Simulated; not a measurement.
# TiPd: elastic constants from stress and strain

```
CELL_PARAMETERS angstrom
3.18000 0.00000 0.00000
0.00000 3.18000 0.00000
0.00000 0.00000 3.18000
ATOMIC_POSITIONS crystal
Ti 0.50000 0.50000 0.50000
Pd 0.00000 0.00000 0.00000
```

Atoms are numbered in the order listed.

The cell is COD entry 1523469, as deposited and not checked against the literature; nothing was relaxed.

Spin polarisation is left out, and whether a magnetic state lies lower isn't shown here.

The calculation used an electronic-structure code, DFT, PBE, all-electron LAPW, scalar-relativistic.

Numerical set-up: a Γ-centred 13×13×13 k mesh, Fermi–Dirac smearing of 0.08 eV, basis error target 0.5 meV/atom, no spin polarisation.

The unstrained cell is at -0.47 GPa. Large strains and very small stresses are left out. Each strain is applied once, with fractional coordinates held (clamped ions), and σ below is the change of stress, positive in tension. One finite strain gives stress–strain coefficients at this pressure with an error of the order of the strain times third-order constants, a few per cent for each per cent of strain. In a metal the k mesh adds noise of tens of per cent to soft shears.

**Question.** With xy engineering shear strain of +4 %, the run gives σxy = 1.84 GPa and γxy = 2εxy = 0.0400. Which stiffness follows?

**Answer.** C44 (clamped ions) = σxy/γxy = 46 GPa.

Run times: of two timed runs behind this (inputs of 2 atoms), the shorter took 35 s of wall time and the longer 1.7 min, on one thread of Arm Neoverse V2. Launch command: `dft run input.yaml --threads 1 --pin off --max-ram 2048MiB --backend cpu --events-out ev --progress --plain --runs-dir out`. The hosts were shared, and the program was a development build.
